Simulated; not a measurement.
MnIr:

```
Ir Mn
1.0
     2.72590    0.00000    0.00000
     0.00000    2.72590    0.00000
     0.00000    0.00000    3.64300
Ir Mn
1 1
Direct
  0.00000 0.00000 0.00000
  0.50000 0.50000 0.50000
```

* Program: an electronic-structure code
* Task: relaxation of cell and atoms
* Functional: PBEsol0
* Potentials or basis: built-in PAW
* Cutoff: 420 eV (not typed: the program's choice for these potentials)
* k mesh: 5 × 5 × 4
* Occupations: fermi-dirac, width 0.05 eV
* Spin: collinear spin, ferromagnetic start
* Starting moments: [0.6, 4.0] μB

At the start: volume 13.53 Å³/atom.

Task: Where does the relaxation end?

Result: It ends after 7 steps and the volume is 13.73 Å³/atom (+1.4 %); space group P4/mmm (No. 123, to 0.05 Å); moment 3.50 μB per cell.

Step by step:
```
step  energy change (eV)  largest force (eV/Å)  volume (Å³)
   1              0.0000                0.0000        27.07
   2             -0.2017                0.0000        27.55
   3             -0.2538                0.0000        27.92
   4             -0.2623                0.0000        27.32
   5             -0.2628                0.0000        27.46
   6             -0.2628                0.0000        27.46
   7             -0.2628                0.0000        27.46
```

Final structure:
```
Ir Mn
1.0
     2.85732    0.00000    0.00000
     0.00000    2.85732    0.00000
     0.00000    0.00000    3.36299
Ir Mn
1 1
Direct
  0.00000 0.00000 0.00000
  0.50000 0.50000 0.50000
```

Caveat: the k mesh is coarse (spacing up to 0.46 Å⁻¹), so the values aren't converged, least of all with exact exchange; the magnetic or orbital state may not be the lowest; the plane-wave basis is chosen anew once the cell has moved, so the energies of steps on either side of that aren't comparable; the PAW data sets come from PBE, with cores solved anew for the run's functional, which leaves a small shift of forces and pressure; the starting moments weren't kept.

Time and hardware: the PBEsol0 cell relaxation behind this (2 atoms in its input) took 4 min of wall time on one NVIDIA H100 GPU, with 2 threads of AMD EPYC 7R13 (Zen 3). The host was shared with other jobs. The program was a development build.
